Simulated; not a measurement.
## How Fe converges under different mixers and occupations

Fe is taken as an experimental structure (space group Fm-3m), 1 atom in the cell. The computed pressure is over 10 GPa in size, so the cell is far from the computed equilibrium volume (the chosen U may not suit it). Source: COD entry 9012713; it may be a high-temperature, high-pressure or metastable form.

```xyz
1
Lattice="0.0000 1.8395 1.8395 1.8395 0.0000 1.8395 1.8395 1.8395 0.0000" Properties=species:S:1:pos:R:3 pbc="T T T"
Fe    0.0000    0.0000    0.0000
```

Atoms are numbered from 1 in the order listed.

Method: DFT, PBE+U, PAW, plane waves, scalar-relativistic.

| Setting | Value |
| --- | --- |
| Hubbard term (Dudarev form) | U − J = 5.3 eV on Fe d, on Löwdin-orthonormalised all-electron atomic orbitals |
| Plane-wave cutoff | 420 eV |
| k-point mesh | 11×11×11 (Γ-centred) |
| Occupations | Gaussian smearing, 0.1 eV |
| Spin | collinear, starting moments Fe1 4.00 μB |

Moments by site are taken inside atomic spheres; the rest lies between them.

The starting density is a sum of atomic densities. β is the mixing step of the charge; the magnetisation has a step of its own, which the program sets unless it is named.

A static U favours moments and orbital order; the result depends on U and need not be the measured state. With one magnetic atom in the cell its copies can only be parallel; orders in a larger cell may lie lower. Only one magnetic start was run, with no search, so the state need not be the lowest. The U is a test value, not one fitted to this metal, and a U on a metal's d shells tends to overstate moments.

Launched as:
```sh
dft run input.yaml --threads 2 --pin off --max-ram 5120MiB --backend cpu --events-out ev --progress --plain --runs-dir out
```

Machine: 2 threads of AMD EPYC 9R45 96-Core Processor (Zen 5) (shared host).

Each row changes the named settings. The search for lower states is off throughout, and rows that name a mixer don't switch to direct minimisation unless they say so. “A, then B” is a new run with the settings A changed by B. Counts include iterations that the program adds to test a close or to solve more bands, and some failed runs stop two short of their limit.

```csv
settings,iteration limit,outcome,wall time (s),result against the default run
default SCF settings,default,converged in 10 iterations,0.83,reference
"Broyden, β 0.5, preconditioner Kerker",50,converged in 13 iterations,0.92,the same free energy
"MSR1 mixing, preconditioner Kerker",50,converged in 9 iterations,0.82,the same free energy
"linear mixing, β 0.9, no preconditioner",50,not converged after 50 iterations,2.8,cycles
"linear mixing, β 0.9, no preconditioner, then β lowered to 0.225",50,converged in 49 iterations,1.6,the same free energy
"linear mixing, β 0.9, no preconditioner, then Kerker preconditioner added",50,not converged after 50 iterations,2.8,cycles
"linear mixing, β 0.9, no preconditioner, then a switch to direct minimisation allowed after 20 iterations, with a limit of 50",50,converged in 29 iterations,4.1,"a free energy 923 meV/atom higher (another state), pressure -4.4 GPa against 10.9, moments Fe1 0.01 μB against Fe1 3.09"
"linear mixing, β 0.9, no preconditioner, then mixing history raised to 8",50,converged in 13 iterations,1,the same free energy
"cold smearing, width 0.05 eV",50,converged in 10 iterations,0.86,"free energy shifted by +3.0 meV/atom, zero-width estimate shifted by +0.2 meV/atom, pressure 11.0 GPa against 10.9"
"Fermi–Dirac width 0.01 eV, no switch to direct minimisation",50,converged in 10 iterations,0.84,"free energy shifted by +2.8 meV/atom, zero-width estimate shifted by +0.1 meV/atom, pressure 11.0 GPa against 10.9"
"Fermi–Dirac width 0.003 eV, no switch to direct minimisation",50,converged in 10 iterations,0.88,"free energy shifted by +2.9 meV/atom, zero-width estimate shifted by +0.1 meV/atom, pressure 11.0 GPa against 10.9"
"linear mixing, β 0.05, no preconditioner",50,not converged after 50 iterations,1.3,slow
"linear mixing, β 0.05, no preconditioner, then mixing history raised to 8",50,converged in 22 iterations,1.1,the same free energy
"linear mixing, β 0.05, no preconditioner, then Kerker preconditioner added",50,not converged after 50 iterations,1.2,slow
"linear mixing, β 0.05, no preconditioner, then β raised to 0.5",50,not converged after 50 iterations,1.7,slow
"linear mixing, β 0.05, no preconditioner, then a switch to direct minimisation allowed after 20 iterations, with a limit of 50",50,converged in 24 iterations,1.7,the same free energy
"Anderson, β 0.8, backtracking line search",50,converged in 12 iterations,0.87,the same free energy
"linear mixing, β 0.7, no preconditioner",50,not converged after 50 iterations,2.8,cycles
"linear mixing, β 0.7, no preconditioner, then Kerker preconditioner added",50,not converged after 50 iterations,2,oscillates
"linear mixing, β 0.7, no preconditioner, then mixing history raised to 8",50,converged in 12 iterations,0.9,the same free energy
"linear mixing, β 0.7, no preconditioner, then a switch to direct minimisation allowed after 20 iterations, with a limit of 50",50,converged in 28 iterations,3.7,"a free energy 923 meV/atom higher (another state), pressure -4.4 GPa against 10.9, moments Fe1 0.01 μB against Fe1 3.09"
"linear mixing, β 0.7, no preconditioner, then β lowered to 0.175",50,not converged after 50 iterations,1.2,slow
```

With the default settings (MSR1 mixing, preconditioner none) the run converges, spin-polarised, site moments Fe1 3.09 μB, total 3.00 μB per cell, no gap on the k-mesh. At the default threshold and band count the same state takes 9 iterations at best (“MSR1 mixing, preconditioner Kerker”) and 49 at worst (“linear mixing, β 0.9, no preconditioner, then β lowered to 0.225”). 8 of 22 runs gave no result.
